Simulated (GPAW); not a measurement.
Write an ASE script for GPAW 26.7.0 that does the following.

* Task: equation of state
* Functional: MS2
* Potentials or basis: GPAW PAW data sets (gpaw-data 1.2.1)
* Cutoff: 600 eV
* Basis: pw
* k mesh: 6 × 6 × 6
* Occupations: fermi-dirac, width 0.05 eV
* Spin: no spin polarisation
* Maxiter: 150
* Eos scales: [0.94, 0.96, 0.98, 1.0, 1.02, 1.04, 1.06]

The structure of TePb lies in TePb.cif:

```cif
data_TePb
_cell_length_a 6.46200000
_cell_length_b 6.46200000
_cell_length_c 6.46200000
_cell_angle_alpha 90.00000000
_cell_angle_beta 90.00000000
_cell_angle_gamma 90.00000000
_space_group_name_H-M_alt 'Fm-3m'
_space_group_name_Hall '-F 4 2 3'
_space_group_IT_number 225
loop_
_space_group_symop_operation_xyz
'x,y,z'
'-x,-y,-z'
'-y,x,z'
'y,-x,-z'
'-x,-y,z'
'x,y,-z'
'y,-x,z'
'-y,x,-z'
'x,-y,-z'
'-x,y,z'
'-y,-x,-z'
'y,x,z'
'-x,y,-z'
'x,-y,z'
'y,x,-z'
'-y,-x,z'
'z,x,y'
'-z,-x,-y'
'z,-y,x'
'-z,y,-x'
'z,-x,-y'
'-z,x,y'
'z,y,-x'
'-z,-y,x'
'-z,x,-y'
'z,-x,y'
'-z,-y,-x'
'z,y,x'
'-z,-x,y'
'z,x,-y'
'-z,y,x'
'z,-y,-x'
'y,z,x'
'-y,-z,-x'
'x,z,-y'
'-x,-z,y'
'-y,z,-x'
'y,-z,x'
'-x,z,y'
'x,-z,-y'
'-y,-z,x'
'y,z,-x'
'-x,-z,-y'
'x,z,y'
'y,-z,-x'
'-y,z,x'
'x,-z,y'
'-x,z,-y'
'x,y+1/2,z+1/2'
'-x,-y+1/2,-z+1/2'
'-y,x+1/2,z+1/2'
'y,-x+1/2,-z+1/2'
'-x,-y+1/2,z+1/2'
'x,y+1/2,-z+1/2'
'y,-x+1/2,z+1/2'
'-y,x+1/2,-z+1/2'
'x,-y+1/2,-z+1/2'
'-x,y+1/2,z+1/2'
'-y,-x+1/2,-z+1/2'
'y,x+1/2,z+1/2'
'-x,y+1/2,-z+1/2'
'x,-y+1/2,z+1/2'
'y,x+1/2,-z+1/2'
'-y,-x+1/2,z+1/2'
'z,x+1/2,y+1/2'
'-z,-x+1/2,-y+1/2'
'z,-y+1/2,x+1/2'
'-z,y+1/2,-x+1/2'
'z,-x+1/2,-y+1/2'
'-z,x+1/2,y+1/2'
'z,y+1/2,-x+1/2'
'-z,-y+1/2,x+1/2'
'-z,x+1/2,-y+1/2'
'z,-x+1/2,y+1/2'
'-z,-y+1/2,-x+1/2'
'z,y+1/2,x+1/2'
'-z,-x+1/2,y+1/2'
'z,x+1/2,-y+1/2'
'-z,y+1/2,x+1/2'
'z,-y+1/2,-x+1/2'
'y,z+1/2,x+1/2'
'-y,-z+1/2,-x+1/2'
'x,z+1/2,-y+1/2'
'-x,-z+1/2,y+1/2'
'-y,z+1/2,-x+1/2'
'y,-z+1/2,x+1/2'
'-x,z+1/2,y+1/2'
'x,-z+1/2,-y+1/2'
'-y,-z+1/2,x+1/2'
'y,z+1/2,-x+1/2'
'-x,-z+1/2,-y+1/2'
'x,z+1/2,y+1/2'
'y,-z+1/2,-x+1/2'
'-y,z+1/2,x+1/2'
'x,-z+1/2,y+1/2'
'-x,z+1/2,-y+1/2'
'x+1/2,y,z+1/2'
'-x+1/2,-y,-z+1/2'
'-y+1/2,x,z+1/2'
'y+1/2,-x,-z+1/2'
'-x+1/2,-y,z+1/2'
'x+1/2,y,-z+1/2'
'y+1/2,-x,z+1/2'
'-y+1/2,x,-z+1/2'
'x+1/2,-y,-z+1/2'
'-x+1/2,y,z+1/2'
'-y+1/2,-x,-z+1/2'
'y+1/2,x,z+1/2'
'-x+1/2,y,-z+1/2'
'x+1/2,-y,z+1/2'
'y+1/2,x,-z+1/2'
'-y+1/2,-x,z+1/2'
'z+1/2,x,y+1/2'
'-z+1/2,-x,-y+1/2'
'z+1/2,-y,x+1/2'
'-z+1/2,y,-x+1/2'
'z+1/2,-x,-y+1/2'
'-z+1/2,x,y+1/2'
'z+1/2,y,-x+1/2'
'-z+1/2,-y,x+1/2'
'-z+1/2,x,-y+1/2'
'z+1/2,-x,y+1/2'
'-z+1/2,-y,-x+1/2'
'z+1/2,y,x+1/2'
'-z+1/2,-x,y+1/2'
'z+1/2,x,-y+1/2'
'-z+1/2,y,x+1/2'
'z+1/2,-y,-x+1/2'
'y+1/2,z,x+1/2'
'-y+1/2,-z,-x+1/2'
'x+1/2,z,-y+1/2'
'-x+1/2,-z,y+1/2'
'-y+1/2,z,-x+1/2'
'y+1/2,-z,x+1/2'
'-x+1/2,z,y+1/2'
'x+1/2,-z,-y+1/2'
'-y+1/2,-z,x+1/2'
'y+1/2,z,-x+1/2'
'-x+1/2,-z,-y+1/2'
'x+1/2,z,y+1/2'
'y+1/2,-z,-x+1/2'
'-y+1/2,z,x+1/2'
'x+1/2,-z,y+1/2'
'-x+1/2,z,-y+1/2'
'x+1/2,y+1/2,z'
'-x+1/2,-y+1/2,-z'
'-y+1/2,x+1/2,z'
'y+1/2,-x+1/2,-z'
'-x+1/2,-y+1/2,z'
'x+1/2,y+1/2,-z'
'y+1/2,-x+1/2,z'
'-y+1/2,x+1/2,-z'
'x+1/2,-y+1/2,-z'
'-x+1/2,y+1/2,z'
'-y+1/2,-x+1/2,-z'
'y+1/2,x+1/2,z'
'-x+1/2,y+1/2,-z'
'x+1/2,-y+1/2,z'
'y+1/2,x+1/2,-z'
'-y+1/2,-x+1/2,z'
'z+1/2,x+1/2,y'
'-z+1/2,-x+1/2,-y'
'z+1/2,-y+1/2,x'
'-z+1/2,y+1/2,-x'
'z+1/2,-x+1/2,-y'
'-z+1/2,x+1/2,y'
'z+1/2,y+1/2,-x'
'-z+1/2,-y+1/2,x'
'-z+1/2,x+1/2,-y'
'z+1/2,-x+1/2,y'
'-z+1/2,-y+1/2,-x'
'z+1/2,y+1/2,x'
'-z+1/2,-x+1/2,y'
'z+1/2,x+1/2,-y'
'-z+1/2,y+1/2,x'
'z+1/2,-y+1/2,-x'
'y+1/2,z+1/2,x'
'-y+1/2,-z+1/2,-x'
'x+1/2,z+1/2,-y'
'-x+1/2,-z+1/2,y'
'-y+1/2,z+1/2,-x'
'y+1/2,-z+1/2,x'
'-x+1/2,z+1/2,y'
'x+1/2,-z+1/2,-y'
'-y+1/2,-z+1/2,x'
'y+1/2,z+1/2,-x'
'-x+1/2,-z+1/2,-y'
'x+1/2,z+1/2,y'
'y+1/2,-z+1/2,-x'
'-y+1/2,z+1/2,x'
'x+1/2,-z+1/2,y'
'-x+1/2,z+1/2,-y'
loop_
_atom_site_label
_atom_site_type_symbol
_atom_site_symmetry_multiplicity
_atom_site_Wyckoff_symbol
_atom_site_fract_x
_atom_site_fract_y
_atom_site_fract_z
_atom_site_occupancy
Pb1 Pb 4 a 0.0000000000 0.0000000000 0.0000000000 1
Te1 Te 4 b 0.5000000000 0.0000000000 0.0000000000 1
```

The input as run:

run.py

```python
import spglib
from ase import Atoms
from ase.eos import EquationOfState
from ase.io import Trajectory, read
from ase.units import GPa
from gpaw import GPAW, PW

atoms = read('TePb.cif')
cell, positions, numbers = spglib.find_primitive(
    (atoms.cell[:], atoms.get_scaled_positions(), atoms.numbers), symprec=1e-4)
atoms = Atoms(numbers, cell=cell, scaled_positions=positions, pbc=True)

traj = Trajectory('eos.traj', 'w')
volumes, energies = [], []
for x in [0.94, 0.96, 0.98, 1.0, 1.02, 1.04, 1.06]:
    a = atoms.copy()
    a.set_cell(atoms.cell * x**(1 / 3), scale_atoms=True)
    calc = GPAW(mode=PW(600),
                xc='MGGA_X_MS2+GGA_C_REGTPSS',
                kpts={'size': (6, 6, 6), 'gamma': True},
                occupations={'name': 'fermi-dirac', 'width': 0.05},
                nbands=19,
                convergence={'density': 1e-05, 'energy': 1e-05},
                maxiter=150,
                txt=f'eos-{x:.2f}.txt')
    a.calc = calc
    energies.append(a.get_potential_energy(force_consistent=True))
    volumes.append(a.get_volume())
    p = -a.get_stress()[:3].mean() / GPa
    calc.write(f'eos-{x:.2f}.gpw')
    traj.write(a)
    print(f'{x:.2f} {volumes[-1]:10.4f} A^3 {energies[-1]:14.6f} eV {p:9.3f} GPa', flush=True)

v0, e0, B = EquationOfState(volumes, energies, eos='birchmurnaghan').fit()
print(f'V0 = {v0:.4f} A^3, E0 = {e0:.6f} eV, B0 = {B / GPa:.2f} GPa')
```

Potentials or basis: GPAW PAW data sets (gpaw-data 1.2.1), pw.

Run with:

```bash
$ OMP_NUM_THREADS=1 python run.py
```

It gave:

* Equilibrium volume: 33.35 Å³/atom (rough: see the caveat)
* Bulk modulus: 44 GPa (rough)

Caveat: the PAW data sets were made with another functional, which shifts forces and pressure a little.

Wall time 9.4 min on 1 thread of Arm Neoverse V1, on a shared host, peak memory 1.1 GiB.
